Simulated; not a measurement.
Crystal: Se.

```xyz
3
Lattice="4.3662 0.0000 0.0000 -2.1831 3.7812 0.0000 0.0000 0.0000 4.9536" Properties=species:S:1:pos:R:3 pbc="T T T"
Se    1.6910    2.9289    0.0000
Se   -0.4921    0.8523    3.3024
Se    0.9841    0.0000    1.6512
```

Base run:

- Program: an electronic-structure code
- Functional: LDA
- Potentials or basis: all-electron LAPW, scalar-relativistic
- Cutoff: 299 eV (chosen from the basis error)
- Basis error allowed: 0.002 eV/atom
- k mesh: 7 × 7 × 6
- Occupations: fermi-dirac, width 0.05 eV
- Spin: no spin polarisation

Its results: band gap on the k mesh 1.10 eV, indirect (least direct gap 1.41 eV); pressure -1.3 GPa; largest force 0.212 eV/Å.

Question: The run is repeated on the same cell with these changes: functional from LDA to r2SCAN. What comes out?

Answer: Band gap on the k mesh 1.47 eV, indirect (least direct gap 1.72 eV); pressure 1.4 GPa; largest force 0.057 eV/Å.

r2SCAN gives the wider gap, since meta-GGAs in the generalised Kohn-Sham scheme recover part of the derivative discontinuity.

Caveats: the mesh misses the band edges, which the band path finds closer together.

Wall times with 3 atoms in the input: LDA band structure, 50 s; r2SCAN band structure, 62 s. They ran on 2 threads of AMD EPYC 7R43 (Zen 3). This isn't a like-for-like benchmark. The hosts were shared, so the times are rough. The program was a development build.
